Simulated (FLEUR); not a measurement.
# CdTe (F-43m) in FLEUR: a series of runs

One crystal, CdTe, is run at these levels: PBE; tasks: equation of state.

Program: FLEUR MaX-R8.1 (later development tree). These are calculated values, not measurements. Logs are shortened: lines on timing, memory, paths and dates and some standing lists are left out, and cuts for length are marked.

**1. Starting point**

The structure is cubic, space group F-43m (No. 216). Conventional cell: a = 6.410 Å, b = 6.410 Å, c = 6.410 Å, α = 90.00°, β = 90.00°, γ = 90.00°. Te (site symmetry -43m) has 4 Cd at 2.78 Å as nearest neighbours. Around Cd (site symmetry -43m) lie 4 Te at 2.78 Å.

**2. Equation of state, PBE, 30.95 Å³/atom (volume scaled by 0.94)**

File inp.xml:

```xml
<?xml version="1.0" encoding="UTF-8" standalone="no"?>
<fleurInput fleurInputVersion="0.39">
   <comment>
      CdTe                                                                                                
   </comment>
   <calculationSetup>
      <cutoffs Kmax="3.8" Gmax="11.8" GmaxXC="11.8" numbands="0"/>
      <scfLoop itmax="60" minDistance="0.00001" maxIterBroyd="15" imix="Anderson" alpha="0.05" precondParam="0.0" spinf="2.0" sdNocoIR="T"/>
      <coreElectrons ctail="T" frcor="F" kcrel="0" coretail_lmax="0"/>
      <xcFunctional name="pbe" relativisticCorrections="F"/>
      <magnetism jspins="1"/>
      <soc l_soc="F" theta="0.0" phi="0.0" spav="F"/>
      <expertModes spex="0" secvar="F"/>
      <geometryOptimization l_f="F" forcealpha="1.0" forcemix="BFGS" epsdisp="0.0005" epsforce="0.0002"/>
      <ldaU l_linMix="F" mixParam="0.05" spinf="1.0"/>
   </calculationSetup>
   <cell>
      <bzIntegration valenceElectrons="42.0" mode="hist" fermiSmearingEnergy="0.00183747">
         <kPointListSelection listName="default-1"/>
         <!-- k-points included here -->
         <xi:include xmlns:xi="http://www.w3.org/2001/XInclude" href="kpts.xml"> </xi:include>
      </bzIntegration>
      <!-- symmetry operations included here -->
      <xi:include xmlns:xi="http://www.w3.org/2001/XInclude" href="sym.xml"> </xi:include>
      <bulkLattice scale="0.9795861087">
         <bravaisMatrix>
            <row-1>    0.0000000000000000     6.0565722293429998     6.0565722293429998</row-1>
            <row-2>    6.0565722293429998     0.0000000000000000     6.0565722293429998</row-2>
            <row-3>    6.0565722293429998     6.0565722293429998     0.0000000000000000</row-3>
         </bravaisMatrix>
      </bulkLattice>
   </cell>
   <atomSpecies>
      <species name="Tellurium (Te)" element="Te" atomicNumber="52">
         <mtSphere radius="2.23" gridPoints="761" logIncrement="0.017"/>
         <atomicCutoffs lmax="9" lnonsphr="7"/>
         <electronConfig flipSpins="F">
            <coreConfig>(1s1/2) (2s1/2) (2p1/2) (2p3/2) (3s1/2) (3p1/2) (3p3/2) (4s1/2) (3d3/2) (3d5/2)</coreConfig>
            <valenceConfig>(4p1/2) (4p3/2) (5s1/2) (4d3/2) (4d5/2) (5p1/2) (5p3/2)</valenceConfig>
            <stateOccupation state="(5p1/2)" spinUp="0.666667" spinDown="0.666667"/>
            <stateOccupation state="(5p3/2)" spinUp="1.333333" spinDown="1.333333"/>
         </electronConfig>
         <energyParameters s="5" p="5" d="5" f="4"/>
         <lo type="SCLO" l="1" n="4" eDeriv="0"/>
         <lo type="SCLO" l="1" n="4" eDeriv="1"/>
         <lo type="SCLO" l="2" n="4" eDeriv="0"/>
         <lo type="SCLO" l="2" n="4" eDeriv="1"/>
         <lo type="SCLO" l="0" n="5" eDeriv="2"/>
         <lo type="SCLO" l="3" n="4" eDeriv="2"/>
      </species>
      <species name="Cadmium (Cd)" element="Cd" atomicNumber="48">
         <mtSphere radius="2.48" gridPoints="847" logIncrement="0.015"/>
         <atomicCutoffs lmax="10" lnonsphr="8"/>
         <electronConfig flipSpins="F">
            <coreConfig>(1s1/2) (2s1/2) (2p1/2) (2p3/2) (3s1/2) (3p1/2) (3p3/2) (3d3/2) (3d5/2)</coreConfig>
            <valenceConfig>(4s1/2) (4p1/2) (4p3/2) (5s1/2) (4d3/2) (4d5/2)</valenceConfig>
         </electronConfig>
         <energyParameters s="5" p="5" d="4" f="4"/>
         <lo type="SCLO" l="0" n="4" eDeriv="0"/>
         <lo type="SCLO" l="1" n="4" eDeriv="0"/>
         <lo type="SCLO" l="1" n="4" eDeriv="1"/>
         <lo type="SCLO" l="2" n="4" eDeriv="2"/>
         <lo type="SCLO" l="3" n="4" eDeriv="2"/>
      </species>
   </atomSpecies>
   <atomGroups>
      <atomGroup species="Tellurium (Te)">
         <relPos label="                   1">-1.000/4.000 -1.000/4.000 -1.000/4.000</relPos>
         <force calculate="T" relaxXYZ="TTT"/>
      </atomGroup>
      <atomGroup species="Cadmium (Cd)">
         <relPos label="                   2">.0000000000 .0000000000 .0000000000</relPos>
         <force calculate="T" relaxXYZ="TTT"/>
      </atomGroup>
   </atomGroups>
   <output dos="F" band="F" slice="F">
      <checks vchk="F" cdinf="F"/>
      <bandDOS minEnergy="-.5*Htr" maxEnergy="0.5*Htr" sigma="0.015" storeEVData="T"/>
      <vacuumDOS vacdos="F" integ="F" star="F" nstars="0" locx1="0.0" locy1="0.0" locx2="0.0" locy2="0.0" nstm="0" tworkf="0.0"/>
      <unfoldingBand unfoldBand="F" supercellX="1" supercellY="1" supercellZ="1"/>
      <plotting iplot="0" polar="F">
         <plot TwoD="T" vec1="  1.0  0.0  0.0" vec2="  0.0  1.0  0.0" vec3="  0.0  0.0  1.0" zero="  0.0  0.0  0.0" file="plot"/>
      </plotting>
      <chargeDensitySlicing numkpt="0" minEigenval="0.0" maxEigenval="0.0" nnne="0" pallst="F"/>
      <specialOutput eonly="F"/>
      <moessbauerParams electricFieldGradient="T" isomerShift="T" coreHyperfine="T" valenceHyperfine="T"/>
      <magneticCircularDichroism mcd="F" energyLo="-10.0" energyUp="0.0"/>
   </output>
  <!-- We include the file relax.xml here to enable relaxations (see documentation) -->
  <xi:include xmlns:xi="http://www.w3.org/2001/XInclude" href="relax.xml"> <xi:fallback/> </xi:include>
</fleurInput>
```

Potentials or basis: all-electron, FLAPW.

Run with:

```
$ inpgen -f crystal.txt -profile fastHighL
$ # inp.xml edited to the form shown
$ fleur_MPI
```

Output:

```text
Welcome to FLEUR        (www.flapw.de)
      MaX-Release 8.1          (www.max-centre.eu)

 ========== k-point set info ==========
 Selected k-point list: default-1
 k-point list type: mesh
 7 x 7 x 7
 Number of k points: 20

 ------------Calculation Setup---------------------------
 Number of MPI-tasks      :            1
 Number of PE/node        :            1
 Number of OMP-threads    :            1
 Most efficient MPI parallelization for:
           1           2           4           5          10          20
 Additional eigenvalue parallelization possible
 Number of basis functions:          478
 Approximate size of matrices (H+S) per k-point:         0.007 GB
 --------------------------------------------------------
 Iteration:     1   Distance:       5.85620971 me/bohr^3
 Iteration:     2   Distance:       5.40387684 me/bohr^3
 Iteration:     3   Distance:       3.23926199 me/bohr^3
 Iteration:     4   Distance:       1.01252028 me/bohr^3
 Iteration:     5   Distance:       0.71936390 me/bohr^3
 Iteration:     6   Distance:       0.15480662 me/bohr^3
 Iteration:     7   Distance:       0.11092794 me/bohr^3
 Iteration:     8   Distance:       0.03923913 me/bohr^3
 Iteration:     9   Distance:       0.00854781 me/bohr^3
 Iteration:    10   Distance:       0.00449598 me/bohr^3
 Iteration:    11   Distance:       0.00046622 me/bohr^3
 Iteration:    12   Distance:       0.00040837 me/bohr^3
 Iteration:    13   Distance:       0.00006572 me/bohr^3
 Iteration:    14   Distance:       0.00003916 me/bohr^3
 Iteration:    15   Distance:       0.00001074 me/bohr^3
 Iteration:    16   Distance:       0.00000991 me/bohr^3

 ********************************************************************
 Run finished successfully
 Stop message:
   all done
 ********************************************************************
```

Wall time 53 s (1 thread of Arm Neoverse V1, shared host); peak memory 0.07 GiB.

What came out:

* Free energy: -337227.6113 eV
* Band gap on the k mesh: 1.06 eV, direct
* Valence electrons inside the program's atomic spheres: Te 18.85; Cd 18.48 (radii Te 2.23, Cd 2.48 bohr)

Caveat: the plane-wave cutoff is short for the semicore states, which can make moduli rough; spin-orbit coupling is left out, which moves the levels of the heavy elements.

**3. Equation of state, PBE, 31.60 Å³/atom (volume scaled by 0.96)**

inp.xml, as its differences from that of step 2:

```diff
@@ -24,3 +24,3 @@
       <xi:include xmlns:xi="http://www.w3.org/2001/XInclude" href="sym.xml"> </xi:include>
-      <bulkLattice scale="0.9795861087">
+      <bulkLattice scale="0.9864848297">
          <bravaisMatrix>
```

Potentials or basis: all-electron, FLAPW.

Run with:

```
$ inpgen -f crystal.txt -profile fastHighL
$ # inp.xml edited to the form shown
$ fleur_MPI
```

It took 55 s on 1 thread of Arm Neoverse V1, shared host; peak memory 0.07 GiB.

Results (log left out):

```yaml
Free_energy: -337227.6699 eV
Band_gap_on_the_k_mesh: 1.00 eV, direct
Valence_electrons_inside_the_program's_atomic_spheres: Te 18.84; Cd 18.46 (radii Te 2.23, Cd 2.48 bohr)
```

Caveat: the plane-wave cutoff is short for the semicore states, which can make moduli rough; spin-orbit coupling is left out, which moves the levels of the heavy elements.

**4. Equation of state, PBE, 32.26 Å³/atom (volume scaled by 0.98)**

inp.xml, as its differences from that of step 3:

```diff
@@ -24,3 +24,3 @@
       <xi:include xmlns:xi="http://www.w3.org/2001/XInclude" href="sym.xml"> </xi:include>
-      <bulkLattice scale="0.9864848297">
+      <bulkLattice scale="0.9932883884">
          <bravaisMatrix>
```

Run with:

```
$ inpgen -f crystal.txt -profile fastHighL
$ # inp.xml edited to the form shown
$ fleur_MPI
```

Wall time 53 s (1 thread of Arm Neoverse V1, shared host); peak memory 0.08 GiB.

Results (log left out):

| Quantity | Value |
| --- | --- |
| Free energy | -337227.7180 eV |
| Band gap on the k mesh | 0.93 eV, direct |
| Valence electrons inside the program's atomic spheres | Te 18.84; Cd 18.44 (radii Te 2.23, Cd 2.48 bohr) |

Caveat: the plane-wave cutoff is short for the semicore states, which can make moduli rough; spin-orbit coupling is left out, which moves the levels of the heavy elements.

**5. Equation of state, PBE, 32.92 Å³/atom**

inp.xml, as its differences from that of step 4:

```diff
@@ -24,3 +24,3 @@
       <xi:include xmlns:xi="http://www.w3.org/2001/XInclude" href="sym.xml"> </xi:include>
-      <bulkLattice scale="0.9932883884">
+      <bulkLattice scale="1.0000000000">
          <bravaisMatrix>
```

Run with:

```
$ inpgen -f crystal.txt -profile fastHighL
$ # inp.xml edited to the form shown
$ fleur_MPI
```

Wall time 56 s (1 thread of Arm Neoverse V1, shared host); peak memory 0.08 GiB.

The run converged. Its results:

```yaml
Free_energy: -337227.7588 eV
Band_gap_on_the_k_mesh: 0.87 eV, direct
Valence_electrons_inside_the_program's_atomic_spheres: Te 18.83; Cd 18.43 (radii Te 2.23, Cd 2.48 bohr)
```

Caveat: the plane-wave cutoff is short for the semicore states, which can make moduli rough; spin-orbit coupling is left out, which moves the levels of the heavy elements.

**6. Equation of state, PBE, 33.58 Å³/atom (volume scaled by 1.02)**

inp.xml, as its differences from that of step 5:

```diff
@@ -24,3 +24,3 @@
       <xi:include xmlns:xi="http://www.w3.org/2001/XInclude" href="sym.xml"> </xi:include>
-      <bulkLattice scale="1.0000000000">
+      <bulkLattice scale="1.0066227096">
          <bravaisMatrix>
```

Potentials or basis: all-electron, FLAPW.

Run with:

```
$ inpgen -f crystal.txt -profile fastHighL
$ # inp.xml edited to the form shown
$ fleur_MPI
```

Run time: 57 s. Hardware: 1 thread of Arm Neoverse V1, shared host; peak memory 0.08 GiB.

Results (log left out):

```yaml
Free_energy: -337227.7903 eV
Band_gap_on_the_k_mesh: 0.81 eV, direct
Valence_electrons_inside_the_program's_atomic_spheres: Te 18.82; Cd 18.41 (radii Te 2.23, Cd 2.48 bohr)
```

Caveat: the plane-wave cutoff is short for the semicore states, which can make moduli rough; spin-orbit coupling is left out, which moves the levels of the heavy elements.

**7. Equation of state, PBE, 34.24 Å³/atom (volume scaled by 1.04)**

inp.xml, as its differences from that of step 6:

```diff
@@ -24,3 +24,3 @@
       <xi:include xmlns:xi="http://www.w3.org/2001/XInclude" href="sym.xml"> </xi:include>
-      <bulkLattice scale="1.0066227096">
+      <bulkLattice scale="1.0131594038">
          <bravaisMatrix>
```

Run with:

```
$ inpgen -f crystal.txt -profile fastHighL
$ # inp.xml edited to the form shown
$ fleur_MPI
```

Run time: 59 s. Hardware: 1 thread of Arm Neoverse V1, shared host; peak memory 0.08 GiB.

The run converged. Its results:

| Quantity | Value |
| --- | --- |
| Free energy | -337227.8117 eV |
| Band gap on the k mesh | 0.75 eV, direct |
| Valence electrons inside the program's atomic spheres | Te 18.81; Cd 18.39 (radii Te 2.23, Cd 2.48 bohr) |

Caveat: the plane-wave cutoff is short for the semicore states, which can make moduli rough; spin-orbit coupling is left out, which moves the levels of the heavy elements.

**8. Equation of state, PBE, 34.90 Å³/atom (volume scaled by 1.06)**

inp.xml, as its differences from that of step 7:

```diff
@@ -24,3 +24,3 @@
       <xi:include xmlns:xi="http://www.w3.org/2001/XInclude" href="sym.xml"> </xi:include>
-      <bulkLattice scale="1.0131594038">
+      <bulkLattice scale="1.0196128224">
          <bravaisMatrix>
```

Run with:

```
$ inpgen -f crystal.txt -profile fastHighL
$ # inp.xml edited to the form shown
$ fleur_MPI
```

It took 60 s on 1 thread of Arm Neoverse V1, shared host; peak memory 0.08 GiB.

The run converged. Its results:

```
Free energy                                           : -337227.8259 eV
Band gap on the k mesh                                : 0.69 eV, direct
Valence electrons inside the program's atomic spheres : Te 18.80; Cd 18.38 (radii Te 2.23, Cd 2.48 bohr)
```

Caveat: the plane-wave cutoff is short for the semicore states, which can make moduli rough; spin-orbit coupling is left out, which moves the levels of the heavy elements.

**9. Equation of state, PBE**

Potentials or basis: all-electron, FLAPW.

No new run: the results of the series are fitted here.

Results:

```yaml
Equilibrium_volume: "35.64 Å³/atom (rough: see the caveat)"
Bulk_modulus: 54 GPa (rough)
```

Energy against volume, from the lowest point:
```csv
volume (Å³/atom),energy (meV/atom)
30.947,107.28
31.605,77.97
32.263,53.93
32.922,33.53
33.580,17.78
34.239,7.08
34.897,0.00
```

Caveat: the fit is doubtful: noisy points or a state that changes with volume; the minimum lies near or beyond the end of the volumes run; the plane-wave cutoff is short for the semicore states, which can make moduli rough.
